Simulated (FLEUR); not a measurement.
BaBrF:

```
CELL_PARAMETERS angstrom
4.50800 0.00000 0.00000
0.00000 4.50800 0.00000
0.00000 0.00000 7.44100
ATOMIC_POSITIONS crystal
Ba 0.00000 0.50000 0.80890
Ba 0.50000 0.00000 0.19110
Br 0.00000 0.50000 0.35030
Br 0.50000 0.00000 0.64970
F 0.50000 0.50000 0.00000
F 0.00000 0.00000 0.00000
```

Base run:

```yaml
Program: FLEUR MaX-R8.1 (later development tree)
Functional: PBEsol
Potentials_or_basis: all-electron
Basis: FLAPW
Kmax: 4.1 1/bohr
k_mesh: 6 × 6 × 4
Occupations: fermi-dirac, width 0.05 eV
Spin: no spin polarisation
```

Its results: band gap on the k mesh 4.72 eV, direct.

Problem. The run is repeated on the same cell with these changes: functional from PBEsol to LDA. What comes out?

Solution. Band gap on the k mesh 4.63 eV, direct.

Caveats: spin-orbit coupling is left out, which moves the levels of the heavy elements.

Not every run made on this cell is shown here.

Wall time of the runs with 6 atoms in the input: PBEsol band structure, 3 min; LDA band structure, 3.3 min. They ran on 4 MPI ranks of Arm Neoverse V2. This isn't a like-for-like benchmark. The hosts were shared with other jobs.
